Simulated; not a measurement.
The system is Ga2AsP.

```
CELL_PARAMETERS angstrom
1.96511 1.13456 6.41726
-1.96511 1.13456 6.41726
0.00000 -2.26911 6.41726
ATOMIC_POSITIONS crystal
As 0.87507 0.87507 0.87507
Ga 0.49751 0.49751 0.49751
Ga 0.00244 0.00244 0.00244
P 0.37498 0.37498 0.37498
```

The cell comes from a database or a generator and needn't be the stable form of this composition.

Base run:

* Program: an electronic-structure code
* Functional: r2SCAN
* Potentials or basis: all-electron LAPW, scalar-relativistic
* Cutoff: 299 eV (chosen from the basis error)
* Basis error allowed: 0.002 eV/atom
* k mesh: 8 × 8 × 8
* Occupations: fermi-dirac, width 0.05 eV
* Spin: no spin polarisation

Its results: band gap on the k mesh 1.46 eV, direct; pressure 0.1 GPa; largest force 0.017 eV/Å.

Task: The run is repeated on the same cell with these changes: functional from r2SCAN to PBEsol. What comes out?

Result: Band gap on the k mesh 0.93 eV, direct; pressure -0.4 GPa; largest force 0.023 eV/Å.

r2SCAN gives the wider gap, since meta-GGAs in the generalised Kohn-Sham scheme recover part of the derivative discontinuity.

Wall time of the runs with 4 atoms in the input: PBEsol band structure, 68 s; r2SCAN band structure, 72 s. They ran on 2 threads of Arm Neoverse V2. Each time covers all that its run computed. The hosts were shared, and the program was a development build.
